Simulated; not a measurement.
# CaHBr (P4/nmm): settings compared, part 2 of 2

## (3) Relaxation of cell and atoms, PBE

input.yaml reads:

```yaml
crystal:
  lattice:
    - [3.858, 0.0, 0.0]
    - [0.0, 3.858, 0.0]
    - [0.0, 0.0, 7.911]
  atoms:
    - { symbol: Br, position: [0.5, 0.0, 0.33] }
    - { symbol: Br, position: [0.0, 0.5, 0.67] }
    - { symbol: Ca, position: [0.5, 0.0, 0.86] }
    - { symbol: Ca, position: [0.0, 0.5, 0.14] }
    - { symbol: H, position: [0.5, 0.5, 0.0] }
    - { symbol: H, position: [0.0, 0.0, 0.0] }
hamiltonian:
  xc: pbe
  pseudopotentials: { kind: paw }
kpoints:
  mp_grid: { grid: [7, 7, 4] }
scf:
  occupations: { method: fermi_dirac, width: 0.05 }
output:
  forces: true
  stress: true
  eigenvalues: true
  write_density: true
  write_potential: true
  elf: true
  volumetric_format: npy
relax:
  f_tol: 0.01
  max_steps: 40
  cell: { stress_tol: 0.05 }
```

Potentials or basis: built-in PAW.

Started as:

```bash
> dft run input.yaml --threads 2 --pin off --max-ram 5632MiB --backend cpu --events-out ev --progress --plain --runs-dir out
```

Standard output:

```text
Warning: RAYON_NUM_THREADS=2 ignored (pool sized by the plan → 2); use --threads N
Engine: dft, x86_64-unknown-linux-gnu
Pseudopotentials: kind: paw
Pseudopotential: Br, paw, valence charge 7, recommended cutoff 420 eV (normal), Br.paw
Pseudopotential: Ca, paw, valence charge 10, recommended cutoff 420 eV (normal), Ca.paw
Pseudopotential: H, paw, valence charge 1, recommended cutoff 420 eV (normal), H.paw
Functional definition: PBE
  parameter kappa = 0.804
  parameter beta = 0.06672455060314922
  exchange = pbe_x(kappa = kappa, mu = beta*pi^2/3)
  correlation = pbe_c(beta = beta)
Crystal: 6 atoms, lattice volume = 117.749 Å³
Basis set: ecut = 420 eV, 2323 PW (Γ), exchange–correlation on 54×54×108 points (8 copies of the dense FFT grid, shifted against one another)
Bands: 24, of which v1, the nominal top of the filled ones, is band 18 counted from 1 (17 counted from 0)
Symmetry: 16 space group operations
Space group: P4/nmm (ITA 129), of the structure as read, at distance tolerance 4.9e-5 Å
k-points: 30 of 196
Non-local potential: Br, projectors of the file, l = 0: 2, l = 1: 2, l = 2: 2
Non-local potential: Ca, projectors of the file, l = 0: 3, l = 1: 2, l = 2: 2
Non-local potential: H, projectors of the file, l = 0: 2, l = 1: 1
[... 195 lines left out ...]
  atom   5  H      0.00000000     0.00000000    -0.00000000
  atom   6  H      0.00000000     0.00000000     0.00000000
  max |Σ_I F_I| component: 3.25e-19 eV/Å
--- Stress (GPa, compression-positive) ---
        0.000342       0.000000       0.000000
        0.000000       0.000342       0.000000
        0.000000       0.000000       0.000294
  P = ⅓ Tr σ = 0.0003 GPa (0.003 kbar)
--- Band table (eV; the first three rows and the last of 30) ---
  k-point 0: bands = ["-35.9932", "-35.9757", "-17.1056", "-16.9940", "-16.9645", "-16.9645", "-16.9211", "-16.9211", "-10.5563", "-10.4872", "-0.7458", "1.2899", "2.0765", "2.0765", "2.0989", "2.1323", "2.1323", "2.8118", "7.0465", "7.9138", "8.3439", "8.3629", "8.3629", "8.3769"]
  k-point 1: bands = ["-35.9932", "-35.9757", "-17.1056", "-16.9941", "-16.9645", "-16.9645", "-16.9211", "-16.9211", "-10.5478", "-10.4958", "-0.7028", "1.0180", "2.0695", "2.0695", "2.1396", "2.1396", "2.4074", "2.8121", "7.0374", "7.5635", "8.2042", "8.3623", "8.3623", "8.6166"]
  k-point 2: bands = ["-35.9932", "-35.9757", "-17.1055", "-16.9942", "-16.9645", "-16.9645", "-16.9211", "-16.9211", "-10.5343", "-10.5094", "-0.6544", "0.8198", "2.0637", "2.0637", "2.1456", "2.1456", "2.6432", "2.8123", "7.0285", "7.2663", "8.2873", "8.3617", "8.3617", "8.5826"]
  k-point 29: bands = ["-35.9719", "-35.9710", "-17.0820", "-17.0779", "-17.0211", "-17.0114", "-16.9953", "-16.9883", "-10.1887", "-10.1869", "0.5597", "0.5939", "0.6269", "0.6838", "1.4055", "1.5840", "1.9595", "2.0401", "7.5881", "7.6290", "8.6712", "8.9013", "9.8361", "9.8482"]
--- Relaxed structure (11 steps of the walk, 11 accepted, 2 SCFs on fresh bases) ---
  F+E_penalty+E_count = -9239.89401727 eV   max|allowed force component| = 4.231e-4 eV/Å   (the final SCF, on the basis selected at the relaxed cell)
  cell:  # Å, volume = 133.2852 Å³
    - [3.834050290544697, 3.7898682038222385e-35, 0.0]
    - [6.442775946497805e-34, 3.834050290544697, 0.0]
    - [0.0, 0.0, 9.067058557570245]
  atoms:
    - { symbol: Br, position: [0.49999999999999994, 2.9900253748235823e-36, 0.29458040499970906] }
    - { symbol: Br, position: [-5.798049205092686e-35, 0.49999999999999994, 0.7054195950002909] }
    - { symbol: Ca, position: [0.49999999999999994, -1.6900143422915896e-36, 0.8570195818526621] }
    - { symbol: Ca, position: [2.0410173210752275e-35, 0.49999999999999994, 0.14298041814733747] }
    - { symbol: H, position: [0.49999999999999994, 0.49999999999999994, -4.020131933540825e-19] }
    - { symbol: H, position: [4.108034862801095e-35, -4.8100408203683715e-36, -4.0201319335408206e-19] }
```

rho_z.tsv:

```text
# z_ang	rho[e/angstrom^3]
# format = dft-planar-average/11
# lattice	3.834050291	0.000000000	0.000000000
# lattice	0.000000000	3.834050291	0.000000000
# lattice	0.000000000	0.000000000	9.067058558
# sites	6
# site	35	1.917025145	0.000000000	2.670977782
# site	35	0.000000000	1.917025145	6.396080776
# site	20	1.917025145	0.000000000	7.770646734
# site	20	0.000000000	1.917025145	1.296411824
# site	1	1.917025145	1.917025145	-0.000000000
# site	1	0.000000000	-0.000000000	-0.000000000
0.000000	2.190099e-1
0.141673	2.072656e-1
0.283346	1.866560e-1
0.425018	1.799378e-1
0.566691	2.033628e-1
0.708364	2.666510e-1
[... 56 lines left out ...]
8.783713	1.866560e-1
8.925386	2.072656e-1
```

v_z.tsv:

```text
# z_ang	v_es[eV]	v_tot[eV]
# format = dft-planar-average/11
# xc	pbe
# density_cutoff_ev	1680
# datasets	Br=:simpson_from_first_knot:soft	Ca=:simpson_from_first_knot:soft	H=:simpson_from_first_knot:soft
# lattice	3.834050291	0.000000000	0.000000000
# lattice	0.000000000	3.834050291	0.000000000
# lattice	0.000000000	0.000000000	9.067058558
# sites	6
# site	35	1.917025145	0.000000000	2.670977782
# site	35	0.000000000	1.917025145	6.396080776
# site	20	1.917025145	0.000000000	7.770646734
# site	20	0.000000000	1.917025145	1.296411824
# site	1	1.917025145	1.917025145	-0.000000000
# site	1	0.000000000	-0.000000000	-0.000000000
0.000000	3.215327e0	-5.461292e0
0.141673	3.580395e0	-5.063358e0
0.283346	4.254270e0	-4.319505e0
0.425018	4.398213e0	-4.112035e0
0.566691	3.580684e0	-4.975390e0
0.708364	2.238879e0	-6.492853e0
[... 56 lines left out ...]
8.783713	4.254270e0	-4.319505e0
8.925386	3.580395e0	-5.063358e0
```

Run time: 1.7 min. Hardware: 2 threads of AMD EPYC, shared host; peak memory 0.46 GiB.

What came out:

* Free energy: -9239.8940 eV
* Relaxed volume: 22.21 Å³/atom
* Relaxed cell: a = 3.834 Å, b = 3.834 Å, c = 9.067 Å, α = 90.00°, β = 90.00°, γ = 90.00°
* Space group after relaxing (to 0.05 Å): P4/nmm (No. 129)
* Energy gained by relaxing: 41.6 meV/atom
* Ionic steps: 13
* Pressure after relaxing: 0.0 GPa
* Band gap on the k mesh: 4.22 eV, direct

The path:
| step | energy change (eV) | largest force (eV/Å) | volume (Å³) |
| --- | --- | --- | --- |
| 1 | 0.0000 | 1.1412 | 117.75 |
| 2 | -0.1904 | 0.3302 | 121.43 |
| 3 | -0.2188 | 0.0392 | 122.56 |
| 4 | -0.2313 | 0.1019 | 124.06 |
| 5 | -0.2395 | 0.0934 | 126.47 |
| 6 | -0.2426 | 0.0082 | 128.96 |
| 7 | -0.2428 | 0.0006 | 129.75 |
| 8 | -0.2427 | 0.0018 | 130.30 |
| 9 | -0.2485 | 0.0012 | 130.30 |
| 10 | -0.2488 | 0.0048 | 131.91 |
| 11 | -0.2487 | 0.0062 | 133.07 |
| 12 | -0.2486 | 0.0003 | 133.29 |
| 13 | -0.2494 | 0.0004 | 133.29 |

Final structure:
```
CELL_PARAMETERS angstrom
3.83405 0.00000 0.00000
0.00000 3.83405 0.00000
0.00000 0.00000 9.06706
ATOMIC_POSITIONS crystal
Br 0.50000 0.00000 0.29458
Br 0.00000 0.50000 0.70542
Ca 0.50000 0.00000 0.85702
Ca 0.00000 0.50000 0.14298
H 0.50000 0.50000 0.00000
H 0.00000 0.00000 0.00000
```

Levels at points of the mesh, in eV from the valence-band top:
```csv
k point,band 16,band 17,band 18,band 19,band 20,band 21
"(0.00, 0.00, 0.00)",-0.68,-0.68,0.00,4.23,5.10,5.53
"(0.00, 0.00, -0.50)",-0.67,-0.17,0.00,4.22,4.45,5.47
```

Caveat: odd divisions of the mesh miss points on the zone boundary, where band edges often lie, so the gap on the mesh can be too wide; the plane-wave basis is chosen anew once the cell has moved, so the energies of steps on either side of that aren't comparable. Zero-point motion and thermal expansion aren't in these numbers.
